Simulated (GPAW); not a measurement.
# AlAs (F-43m) in GPAW: a series of runs

The runs below take AlAs through elastic constants, Wannier functions, gruneisen, with LDA, r2SCAN, revPBE+D4.

Program: GPAW 26.7.0. These are calculated values, not measurements. Logs are shortened: lines on timing, memory, paths and dates and some standing lists are left out, and cuts for length are marked. The log counts tension as positive stress, the text compression.

## 1. The structure

The structure is cubic, space group F-43m (No. 216). Conventional cell: a = 5.661 Å, b = 5.661 Å, c = 5.661 Å, α = 90.00°, β = 90.00°, γ = 90.00°. As (site symmetry -43m) has 4 Al at 2.45 Å as nearest neighbours. Al (site symmetry -43m) has 4 As at 2.45 Å as nearest neighbours.

## 2. Elastic constants, LDA, 22.67 Å³/atom

run.py

```python
import json
import numpy as np
import spglib
from ase import Atoms
from ase.constraints import FixSymmetry
from ase.filters import FrechetCellFilter
from ase.io import write
from ase.optimize import BFGS
from ase.stress import full_3x3_to_voigt_6_stress, voigt_6_to_full_3x3_strain, voigt_6_to_full_3x3_stress
from ase.units import GPa
from gpaw import GPAW, PW

atoms = Atoms(['As', 'Al'],
              cell=[[0.0, 2.8304, 2.8304],
                    [2.8304, 0.0, 2.8304],
                    [2.8304, 2.8304, 0.0]],
              scaled_positions=[[0.75, 0.75, 0.75],
                                [0.0, 0.0, 0.0]],
              pbc=True)

calc = GPAW(mode=PW(600),
            xc='LDA',
            kpts={'size': (8, 8, 8), 'gamma': True},
            occupations={'name': 'fermi-dirac', 'width': 0.05},
            nbands=11,
            convergence={'density': 1e-06, 'eigenstates': 1e-09},
            maxiter=150,
            txt='gpaw.txt')
atoms.calc = calc
atoms.set_constraint(FixSymmetry(atoms))
BFGS(FrechetCellFilter(atoms), trajectory='relax.traj', logfile='-').run(fmax=0.005, steps=40)
atoms.set_constraint()
energy = atoms.get_potential_energy()
forces = atoms.get_forces()
stress = atoms.get_stress()
calc.write('gs.gpw')
write('result.traj', atoms)
print('Cell:', atoms.cell.cellpar().round(4))
print(atoms.get_scaled_positions().round(5))

gpts = tuple(int(n) for n in calc.get_number_of_grid_points())
cell = atoms.cell[:].T
dataset = spglib.get_symmetry((atoms.cell[:], atoms.get_scaled_positions(), atoms.numbers), symprec=1e-4)
rotations = [cell @ w @ np.linalg.inv(cell) for w in dataset['rotations']]
strains, clamped, relaxed = [], [], []
for v in [0, 3]:
    for e in (-0.01, 0.01):
        voigt = np.zeros(6)
        voigt[v] = e
        F = voigt_6_to_full_3x3_strain(voigt)
        a = atoms.copy()
        a.set_cell(atoms.cell[:] @ F, scale_atoms=True)
        c = GPAW(mode=PW(600),
                 xc='LDA',
                 kpts={'size': (8, 8, 8), 'gamma': True},
                 occupations={'name': 'fermi-dirac', 'width': 0.05},
                 nbands=11,
                 convergence={'density': 1e-06, 'eigenstates': 1e-09},
                 maxiter=150,
                 gpts=gpts,
                 txt=f'strain-{v}{e:+.3f}.txt')
        a.calc = c
        s0 = s1 = a.get_stress() - stress
        BFGS(a, logfile=None).run(fmax=0.003, steps=25)
        s1 = a.get_stress() - stress
        print(v, e, 'clamped', (s0 / GPa).round(3), 'relaxed', (s1 / GPa).round(3), flush=True)
        for R in rotations:  # images under the point group
            eps = R @ (F - np.eye(3)) @ R.T
            strains.append(full_3x3_to_voigt_6_stress(eps) * [1, 1, 1, 2, 2, 2])
            for s, rows in ((s0, clamped), (s1, relaxed)):
                rows.append(full_3x3_to_voigt_6_stress(R @ voigt_6_to_full_3x3_stress(s) @ R.T))

C0, C = (np.linalg.lstsq(np.array(strains), np.array(s), rcond=None)[0].T / GPa for s in (clamped, relaxed))
print('Clamped-ion Cij (GPa):')
print(C0.round(1))
print('Relaxed-ion Cij (GPa):')
print(C.round(1))
json.dump({'clamped': C0.tolist(), 'relaxed': C.tolist()}, open('elastic.json', 'w'))
```

Potentials or basis: the program's PAW data sets (release 1.2.1) made for this functional, pw.

Run with:

```sh
OMP_NUM_THREADS=1 python run.py
```

gpaw.txt:

```text
__  _  _
 | _ |_)|_||  |
 |__||  | ||/\| - 26.7.0

Input parameters:
  mode=PW(ecut=600.0),
  convergence={'density': 1e-06, 'eigenstates': 1e-09},
  kpts=MonkhorstPack(size=(8, 8, 8), gamma=True),
  maxiter=150,
  nbands=11,
  occupations=Occupations(name='fermi-dirac', width=0.05),
  xc=XC(name='LDA')

Diagonalizing LCAO Hamiltonian
Converting LCAO to pw mode

                    As

       Al

Atoms  # Å, Bohr magnetons
|   | symbol |         x |         y |         z |    initial magnetic moments |
|---|--------|-----------|-----------|-----------|-----------------------------|
| 0 |     As |  4.245600 |  4.245600 |  4.245600 | ( 0.0000,  0.0000,  0.0000) |
| 1 |     Al | -0.000000 | -0.000000 | -0.000000 | ( 0.0000,  0.0000,  0.0000) |

Unit cell  # Å
| periodic |        x |        y |        z |  lengths |    angles |
|----------|----------|----------|----------|----------|-----------|
|      yes | 0.000000 | 2.830400 | 2.830400 | 4.002790 | 60.000000 |
|      yes | 2.830400 | 0.000000 | 2.830400 | 4.002790 | 60.000000 |
|      yes | 2.830400 | 2.830400 | 0.000000 | 4.002790 | 60.000000 |

Number of symmetries: 24
Symmetry operations  # r_c * U_cc + t_c -> r_c
|    | kind |            matrix            |
|----|------|------------------------------|
|  0 |  E   |  1, 0, 0,  0, 1, 0,  0, 0, 1 |
|  1 |  σ   |  1, 0, 0,  0, 0, 1,  0, 1, 0 |
|  2 |  σ   |  1, 0,-1,  0, 1,-1,  0, 0,-1 |
|  3 |  C3  |  1, 0,-1,  0, 0,-1,  0, 1,-1 |
|  4 |  C3  |  1,-1, 0,  0,-1, 1,  0,-1, 0 |
|  5 |  σ   |  1,-1, 0,  0,-1, 0,  0,-1, 1 |
|  6 |  σ   |  0, 1, 0,  1, 0, 0,  0, 0, 1 |
|  7 |  C3  |  0, 1, 0,  0, 0, 1,  1, 0, 0 |
|  8 |  C2  |  0, 1,-1,  1, 0,-1,  0, 0,-1 |
|  9 |  S4  |  0, 1,-1,  0, 0,-1,  1, 0,-1 |
| 10 |  C3  |  0, 0, 1,  1, 0, 0,  0, 1, 0 |
| 11 |  σ   |  0, 0, 1,  0, 1, 0,  1, 0, 0 |
| 12 |  S4  |  0, 0,-1,  1, 0,-1,  0, 1,-1 |
| 13 |  C3  |  0, 0,-1,  0, 1,-1,  1, 0,-1 |
| 14 |  S4  |  0,-1, 1,  1,-1, 0,  0,-1, 0 |
| 15 |  C2  |  0,-1, 1,  0,-1, 0,  1,-1, 0 |
| 16 |  C3  |  0,-1, 0,  1,-1, 0,  0,-1, 1 |
| 17 |  S4  |  0,-1, 0,  0,-1, 1,  1,-1, 0 |
| 18 |  S4  | -1, 1, 0, -1, 0, 1, -1, 0, 0 |
| 19 |  C3  | -1, 1, 0, -1, 0, 0, -1, 0, 1 |
| 20 |  C3  | -1, 0, 1, -1, 1, 0, -1, 0, 0 |
| 21 |  S4  | -1, 0, 1, -1, 0, 0, -1, 1, 0 |
[... 165 lines left out ...]
Eigenvalues  # (at kpt = [0.000, 0.000, 0.000])
| band index |      eig [eV] | occ [0-2] |
|------------|---------------|-----------|
|          0 |        -7.840 |     2.000 |
|          1 |         4.067 |     2.000 |
|          2 |         4.067 |     2.000 |
|          3 |         4.067 |     2.000 |
|          4 |         5.936 |     0.000 |
|          5 |         8.329 |     0.000 |
|          6 |         8.329 |     0.000 |
|          7 |         8.329 |     0.000 |
|          8 |        12.735 |     0.000 |
|          9 |        13.141 |     0.000 |
|         10 |        13.141 |     0.000 |

Gap: 1.343 eV
Transition (v -> c):
  (s=0, k=0, n=3, [0.00, 0.00, 0.00]) -> (s=0, k=24, n=4, [0.50, 0.50, 0.00])
Direct/indirect transitions are different
Direct gap: 1.869 eV
Transition at: (s=0, k=0, n=3, [0.00, 0.00, 0.00])

Stress tensor  # eV/Ang^3
|         x |         y |        z |
|-----------|-----------|----------|
|  0.005977 | -0.000000 | 0.000000 |
| -0.000000 |  0.005977 | 0.000000 |
|  0.000000 |  0.000000 | 0.005977 |

Forces  # eV/Ang
|       x |        y |       z |
|---------|----------|---------|
| 0.00000 | -0.00000 | 0.00000 |  # As   0
| 0.00000 | -0.00000 | 0.00000 |  # Al   1

Interpolating wave functions to new cell

                    As

       Al

Atoms  # Å, Bohr magnetons
|   | symbol |         x |         y |         z |    initial magnetic moments |
|---|--------|-----------|-----------|-----------|-----------------------------|
| 0 |     As |  4.241492 |  4.241492 |  4.241492 | ( 0.0000,  0.0000,  0.0000) |
| 1 |     Al | -0.000000 | -0.000000 | -0.000000 | ( 0.0000,  0.0000,  0.0000) |

Unit cell  # Å
| periodic |         x |        y |         z |  lengths |    angles |
|----------|-----------|----------|-----------|----------|-----------|
|      yes | -0.000000 | 2.827661 |  2.827661 | 3.998917 | 60.000000 |
|      yes |  2.827661 | 0.000000 |  2.827661 | 3.998917 | 60.000000 |
|      yes |  2.827661 | 2.827661 | -0.000000 | 3.998917 | 60.000000 |

Number of symmetries: 24
Symmetry operations  # r_c * U_cc + t_c -> r_c
|    | kind |            matrix            |
|----|------|------------------------------|
|  0 |  E   |  1, 0, 0,  0, 1, 0,  0, 0, 1 |
|  1 |  σ   |  1, 0, 0,  0, 0, 1,  0, 1, 0 |
|  2 |  σ   |  1, 0,-1,  0, 1,-1,  0, 0,-1 |
|  3 |  C3  |  1, 0,-1,  0, 0,-1,  0, 1,-1 |
|  4 |  C3  |  1,-1, 0,  0,-1, 1,  0,-1, 0 |
|  5 |  σ   |  1,-1, 0,  0,-1, 0,  0,-1, 1 |
|  6 |  σ   |  0, 1, 0,  1, 0, 0,  0, 0, 1 |
|  7 |  C3  |  0, 1, 0,  0, 0, 1,  1, 0, 0 |
|  8 |  C2  |  0, 1,-1,  1, 0,-1,  0, 0,-1 |
|  9 |  S4  |  0, 1,-1,  0, 0,-1,  1, 0,-1 |
| 10 |  C3  |  0, 0, 1,  1, 0, 0,  0, 1, 0 |
| 11 |  σ   |  0, 0, 1,  0, 1, 0,  1, 0, 0 |
| 12 |  S4  |  0, 0,-1,  1, 0,-1,  0, 1,-1 |
| 13 |  C3  |  0, 0,-1,  0, 1,-1,  1, 0,-1 |
| 14 |  S4  |  0,-1, 1,  1,-1, 0,  0,-1, 0 |
| 15 |  C2  |  0,-1, 1,  0,-1, 0,  1,-1, 0 |
| 16 |  C3  |  0,-1, 0,  1,-1, 0,  0,-1, 1 |
| 17 |  S4  |  0,-1, 0,  0,-1, 1,  1,-1, 0 |
| 18 |  S4  | -1, 1, 0, -1, 0, 1, -1, 0, 0 |
| 19 |  C3  | -1, 1, 0, -1, 0, 0, -1, 0, 1 |
| 20 |  C3  | -1, 0, 1, -1, 1, 0, -1, 0, 0 |
| 21 |  S4  | -1, 0, 1, -1, 0, 0, -1, 1, 0 |
[... 163 lines left out ...]
Eigenvalues  # (at kpt = [0.000, 0.000, 0.000])
| band index |      eig [eV] | occ [0-2] |
|------------|---------------|-----------|
|          0 |        -7.830 |     2.000 |
|          1 |         4.092 |     2.000 |
|          2 |         4.092 |     2.000 |
|          3 |         4.092 |     2.000 |
|          4 |         5.985 |     0.000 |
|          5 |         8.360 |     0.000 |
|          6 |         8.360 |     0.000 |
|          7 |         8.360 |     0.000 |
|          8 |        12.778 |     0.000 |
|          9 |        13.172 |     0.000 |
|         10 |        13.172 |     0.000 |

Gap: 1.338 eV
Transition (v -> c):
  (s=0, k=0, n=3, [0.00, 0.00, 0.00]) -> (s=0, k=24, n=4, [0.50, 0.50, 0.00])
Direct/indirect transitions are different
Direct gap: 1.892 eV
Transition at: (s=0, k=0, n=3, [0.00, 0.00, 0.00])

Stress tensor  # eV/Ang^3
|         x |         y |         z |
|-----------|-----------|-----------|
|  0.004668 | -0.000000 | -0.000000 |
| -0.000000 |  0.004668 | -0.000000 |
| -0.000000 | -0.000000 |  0.004668 |

Forces  # eV/Ang
|       x |       y |        z |
|---------|---------|----------|
| 0.00000 | 0.00000 | -0.00000 |  # As   0
| 0.00000 | 0.00000 |  0.00000 |  # Al   1

Interpolating wave functions to new cell

                    As

       Al

Atoms  # Å, Bohr magnetons
|   | symbol |         x |         y |         z |    initial magnetic moments |
|---|--------|-----------|-----------|-----------|-----------------------------|
| 0 |     As |  4.227074 |  4.227074 |  4.227074 | ( 0.0000,  0.0000,  0.0000) |
| 1 |     Al | -0.000000 | -0.000000 | -0.000000 | ( 0.0000,  0.0000,  0.0000) |

Unit cell  # Å
| periodic |        x |        y |        z |  lengths |    angles |
|----------|----------|----------|----------|----------|-----------|
|      yes | 0.000000 | 2.818049 | 2.818049 | 3.985323 | 60.000000 |
|      yes | 2.818049 | 0.000000 | 2.818049 | 3.985323 | 60.000000 |
|      yes | 2.818049 | 2.818049 | 0.000000 | 3.985323 | 60.000000 |

Number of symmetries: 24
Symmetry operations  # r_c * U_cc + t_c -> r_c
|    | kind |            matrix            |
|----|------|------------------------------|
|  0 |  E   |  1, 0, 0,  0, 1, 0,  0, 0, 1 |
|  1 |  σ   |  1, 0, 0,  0, 0, 1,  0, 1, 0 |
|  2 |  σ   |  1, 0,-1,  0, 1,-1,  0, 0,-1 |
|  3 |  C3  |  1, 0,-1,  0, 0,-1,  0, 1,-1 |
|  4 |  C3  |  1,-1, 0,  0,-1, 1,  0,-1, 0 |
|  5 |  σ   |  1,-1, 0,  0,-1, 0,  0,-1, 1 |
|  6 |  σ   |  0, 1, 0,  1, 0, 0,  0, 0, 1 |
|  7 |  C3  |  0, 1, 0,  0, 0, 1,  1, 0, 0 |
|  8 |  C2  |  0, 1,-1,  1, 0,-1,  0, 0,-1 |
|  9 |  S4  |  0, 1,-1,  0, 0,-1,  1, 0,-1 |
| 10 |  C3  |  0, 0, 1,  1, 0, 0,  0, 1, 0 |
| 11 |  σ   |  0, 0, 1,  0, 1, 0,  1, 0, 0 |
| 12 |  S4  |  0, 0,-1,  1, 0,-1,  0, 1,-1 |
| 13 |  C3  |  0, 0,-1,  0, 1,-1,  1, 0,-1 |
| 14 |  S4  |  0,-1, 1,  1,-1, 0,  0,-1, 0 |
| 15 |  C2  |  0,-1, 1,  0,-1, 0,  1,-1, 0 |
| 16 |  C3  |  0,-1, 0,  1,-1, 0,  0,-1, 1 |
| 17 |  S4  |  0,-1, 0,  0,-1, 1,  1,-1, 0 |
| 18 |  S4  | -1, 1, 0, -1, 0, 1, -1, 0, 0 |
| 19 |  C3  | -1, 1, 0, -1, 0, 0, -1, 0, 1 |
| 20 |  C3  | -1, 0, 1, -1, 1, 0, -1, 0, 0 |
| 21 |  S4  | -1, 0, 1, -1, 0, 0, -1, 1, 0 |
[... 127 lines left out ...]
convergence criteria:
- Maximum integral of absolute [dens]ity change: 1e-06 electrons / valence electron
- Maximum integral of absolute [eigenst]ate change: 1e-09 eV^2 / valence electron
- Maximum [total energy] change in last 3 cyles: 0.0005 eV / valence electron
maximum number of iterations: 150

SCF iterations
|iter     | |      energy | eigst |  dens |
|---------|-|-------------|-------|-------|
|iter:   1| |  -10.507704 | -2.86 |       |
|iter:   2| |  -10.507381 | -5.30 | -2.11 |
|iter:   3| |  -10.505618c| -4.16 | -2.15 |
|iter:   4| |  -10.505549c| -5.69 | -2.85 |
|iter:   5| |  -10.505541c| -6.63 | -3.35 |
|iter:   6| |  -10.505541c| -7.71 | -3.95 |
|iter:   7| |  -10.505541c| -9.87c| -5.01 |
|iter:   8| |  -10.505541c|-10.31c| -5.50 |
|iter:   9| |  -10.505541c|-11.65c| -6.71c|

Converged in 9 steps
Energy contributions relative to reference atoms: (reference = -67998.329131)

Energy contributions:
  Kinetic:          20.969065
  Coulomb:         -18.642900
  Zero:             -0.008692
  External:          0.000000
  Xc:              -12.823013
  Entropy:          -0.000000
  Spinorbit:         0.000000
  ----------------------------
  Free energy:     -10.505541
  Extrapolated:    -10.505541

dipole moment: (3.325695, 3.325695, 13.034314)  # |e|*Ang

Fermi level: 4.852
Eigenvalues  # (at kpt = [0.000, 0.000, 0.000])
| band index |      eig [eV] | occ [0-2] |
|------------|---------------|-----------|
|          0 |        -7.796 |     2.000 |
|          1 |         4.184 |     2.000 |
|          2 |         4.184 |     2.000 |
|          3 |         4.184 |     2.000 |
|          4 |         6.157 |     0.000 |
|          5 |         8.469 |     0.000 |
|          6 |         8.469 |     0.000 |
|          7 |         8.469 |     0.000 |
|          8 |        12.928 |     0.000 |
|          9 |        13.284 |     0.000 |
|         10 |        13.284 |     0.000 |

Gap: 1.321 eV
Transition (v -> c):
  (s=0, k=0, n=3, [0.00, 0.00, 0.00]) -> (s=0, k=24, n=4, [0.50, 0.50, 0.00])
Direct/indirect transitions are different
Direct gap: 1.974 eV
Transition at: (s=0, k=0, n=3, [0.00, 0.00, 0.00])

Stress tensor  # eV/Ang^3
|         x |         y |         z |
|-----------|-----------|-----------|
| -0.000073 |  0.000000 |  0.000000 |
|  0.000000 | -0.000073 |  0.000000 |
|  0.000000 |  0.000000 | -0.000073 |

Forces  # eV/Ang
|       x |       y |        z |
|---------|---------|----------|
| 0.00000 | 0.00000 | -0.00000 |  # As   0
| 0.00000 | 0.00000 |  0.00000 |  # Al   1

# Writing to gs.gpw (mode='')
```

Wall time 2.6 min (1 thread of Arm Neoverse V2, shared host); peak memory 0.35 GiB.

What came out:

```yaml
Free_energy: -10.5055 eV
Relaxed_volume: 22.38 Å³/atom
Relaxed_cell: a = 3.985 Å, b = 3.985 Å, c = 3.985 Å, α = 60.00°, β = 60.00°, γ = 60.00°
Space_group_after_relaxing_to_0.05_Å: F-43m (No. 216)
Pressure_after_relaxing: 0.0 GPa
Band_gap_on_the_k_mesh: 1.32 eV, indirect (least direct gap 1.97 eV)
Elastic_constants_C11_C12_C44: 113, 57, 54 GPa
Voigt_bulk_modulus: 76 GPa
Bulk_modulus_Hill: 76 GPa
Shear_modulus_Hill: 41 GPa
Young's_modulus: 105 GPa
Poisson's_ratio_from_the_elastic_constants: 0.27
```

Caveat: the density grid can change from cell to cell, which puts small steps into energies and stress.

[end of part 1 of 2]
